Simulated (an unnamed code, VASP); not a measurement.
**One calculation of Yb, two programs**

File INCAR:

```
SYSTEM = Yb
  PREC = Accurate
  ENCUT = 600
  EDIFF = 1E-6
  ISMEAR = 0
  SIGMA = 0.15
  LREAL = .False.
  LASPH = .True.
  NELM = 100
  ALGO = Normal
  ISIF = 3
  LWAVE = .False.
  LCHARG = .False.
  GGA = PE
  IVDW = 13
  IBRION = 2
  NSW = 50
  EDIFFG = -0.01
```

KPOINTS

```
Automatic mesh
0
Gamma
  8 8 8
  0 0 0
```

Contents of POSCAR:

```
Yb
1.0
    0.0000000000      2.7431000000      2.7431000000
    2.7431000000      0.0000000000      2.7431000000
    2.7431000000      2.7431000000      0.0000000000
Yb
1
Direct
    0.0000000000      0.0000000000      0.0000000000
```

Input for the unnamed code:

```yaml
crystal:
  lattice:
    - [0.0, 2.7431, 2.7431]
    - [2.7431, 0.0, 2.7431]
    - [2.7431, 2.7431, 0.0]
  atoms:
    - { symbol: Yb, position: [0.0, 0.0, 0.0] }
basis:
  ecutwfc: 476.19925930478996
kpoints:
  mp_grid:
    grid: [8, 8, 8]
hamiltonian:
  xc: pbe
  dispersion: d4
scf:
  occupations:
    method: gaussian
    width: 0.15
relax:
  max_steps: 30
  cell: {}
```

Alike in both runs: task relaxation of cell and atoms; functional PBE; dispersion D4; k mesh 8 × 8 × 8; occupations gaussian, width 0.15 eV; no spin polarisation.

```csv
,VASP,unnamed code
version,VASP 6.6.1,unnamed code
potentials or method,"VASP PAW PBE potentials, release 64 (Yb)","plane waves, PAW"
plane-wave cutoff (eV),600,476
valence electrons in the cell,24,24
```

VASP gave:

| Item | Value |
| --- | --- |
| relaxed volume (Å³/atom) | 33.27 |
| relaxed cell length with the largest relative difference (Å) | 3.610 |
| energy change over the relaxation (meV/atom) | -84 |

Question: What did the unnamed code give for the same quantities?

Answer: Relaxed volume (Å³/atom): 34.04; relaxed cell length with the largest relative difference (Å): 3.638; energy change over the relaxation (meV/atom): -73.

Caveats: the volume moved by over 15 %; the volume moved by -19 % from the deposited cell, more than functionals usually miss; pairwise dispersion overbinds metals, which lowers pressure and volume. Spin polarisation is off, so any magnetic state and its effect on volume and gap are missing. Spin-orbit coupling is left out, which matters for the levels of Yb.
